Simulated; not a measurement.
ZnS: O on a S site

These are results of DFT PBE, scalar-relativistic, plane waves, PAW, not measurements. Run with 420 eV cutoff, 2×2×2 k-mesh, shifted by half a step, Gaussian smearing of 0.01 eV, collinear spin in charge +1, -1 alone.

Host crystal, relaxed:

```yaml
crystal:
  lattice:
    - [0.00000, 2.72115, 2.72115]
    - [2.72115, 0.00000, 2.72115]
    - [2.72115, 2.72115, 0.00000]
  atoms:
    - { symbol: Zn, position: [0.00000, 0.00000, 0.00000] }
    - { symbol: S, position: [0.25000, 0.25000, 0.25000] }
```

Supercell of 32 atoms, rows in host cell vectors: 3 -1 -1; -1 3 -1; -1 -1 3. Atoms relax at the host's cell, keeping the symmetry that the supercell leaves at the site. The cell is small, so energies carry finite-size errors of tenths of an eV. The host's Kohn–Sham gap is 2.02 eV. Atoms are taken from and returned to the elements' standard states. Charged cells are corrected for image charges with the computed static dielectric tensor (mean 9.4) and aligned with the host's potential at far atoms (alignment terms reach 0.38 eV; the program doubts the alignment in some charges, where it is up to 0.38 eV). No band-filling term is added, and the Fermi level counts from the host's valence band top.

Defect: O on a S site at (0.250, 0.250, 0.250) of the host cell.

Task: What is the formation energy of the neutral defect?

Result: -0.53 eV.

Task: Does the neutral defect carry a moment, and how do its surroundings relax?

Result: The neutral run had no spin polarisation, so a moment wasn't tested. The nearest neighbours before are 4 Zn at 2.36 Å; after relaxation the atoms near the site are 4 Zn at 2.10 Å; the largest move is 0.26 Å.

Task: Charges +1, 0, -1 were computed. Which is stable where in the gap?

Result: Among the charges computed the stable one is 0 at the valence band top and stays so across the gap. In charge +1, -1 the extra carrier would gain by moving to a band edge of the host, so it isn't bound in the gap. In charge +1, -1 the cell has partly filled bands: a level of the defect may be part filled, the carrier may sit in the host's bands, or levels may cross between the k points, so transitions that involve it are doubtful. Levels between neighbouring charges: (+1/0) -0.47 eV, (0/-1) 2.65 eV.

Run times: 7 of the runs behind this (inputs of 2 to 32 atoms) needed 10 to 67 s of wall time each (median 39 s), on 1 to 10 threads of various Arm Neoverse and Intel Xeon processors (where recorded). Among them: PBE single point, 16 s on 4 threads; PBE relaxation (3 runs), 47 to 67 s each on 4 threads. Launch command of the longest: `dft run input.yaml --threads 4 --pin off --max-ram 6144MiB --backend cpu --events-out ev --progress --plain --runs-dir out`. The times give a sense of scale, and aren't a controlled comparison. Some machines were shared, so the times are rough. The program was a development build.
